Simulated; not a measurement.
MnPd:

```
Pd Mn
1.0
     2.87700    0.00000    0.00000
     0.00000    2.87700    0.00000
     0.00000    0.00000    3.58500
Pd Mn
1 1
Direct
  0.50000 0.50000 0.50000
  0.00000 0.00000 0.00000
```

| Quantity | Value |
| --- | --- |
| Program | unnamed code |
| Task | relaxation of cell and atoms |
| Functional | HF |
| Potentials or basis | built-in PAW |
| Cutoff | 420 eV (not typed: the program's choice for these potentials) |
| k mesh | 5 × 5 × 4 |
| Occupations | fermi-dirac, width 0.05 eV |
| Spin | collinear spin, ferromagnetic start |
| Starting moments | [0.0, 4.0] μB |

At the start: volume 14.84 Å³/atom.

Problem. How do energy, volume and symmetry change on relaxing?

Solution. It ends after 9 steps and the volume is 18.56 Å³/atom (+25.1 %); space group P4/mmm (No. 123, to 0.05 Å); moment 4.86 μB per cell.

The path:
```csv
step,energy change (eV),largest force (eV/Å),volume (Å³)
1,0.0000,0.0000,29.67
2,-0.4078,0.0000,33.42
3,-0.5060,0.0000,35.85
4,-0.5104,0.0000,37.18
5,-0.5086,0.0000,37.44
6,-0.5806,0.0000,37.44
7,-0.5843,0.0000,37.14
8,-0.5845,0.0000,37.12
9,-0.5807,0.0000,37.12
```

Final structure:
```cif
data_structure
_symmetry_space_group_name_H-M 'P 1'
_symmetry_Int_Tables_number 1
_cell_length_a 3.1850
_cell_length_b 3.1850
_cell_length_c 3.6594
_cell_angle_alpha 90.000
_cell_angle_beta 90.000
_cell_angle_gamma 90.000
_cell_volume 37.12
loop_
_atom_site_label
_atom_site_type_symbol
_atom_site_fract_x
_atom_site_fract_y
_atom_site_fract_z
_atom_site_occupancy
Pd1 Pd 0.50000 0.50000 0.50000 1
Mn1 Mn 0.00000 0.00000 0.00000 1
```

Caveat: the k mesh is coarse (spacing up to 0.44 Å⁻¹), so the values aren't converged, least of all with exact exchange; the magnetic or orbital state may not be the lowest; the volume moved by over 15 %; the plane-wave basis is chosen anew once the cell has moved, so the energies of steps on either side of that aren't comparable; the pressure holds a Pulay correction of +1.7 GPa for the finite cutoff; the volume moved by +25 % from the deposited cell, more than functionals usually miss; the PAW data sets come from PBE, with cores solved anew for the run's functional, which leaves a small shift of forces and pressure.

Run time: the HF cell relaxation behind this (2 atoms in its input) took 11 min on 2 threads of Intel Xeon Platinum 8259CL (Skylake/Cascade Lake), with a peak memory of 1.1 GiB. Launch command: `dft run input.yaml --threads 2 --pin off --max-ram 5632MiB --backend cpu --events-out ev --progress --plain --runs-dir out`. The host was shared with other jobs. The program was a development build.
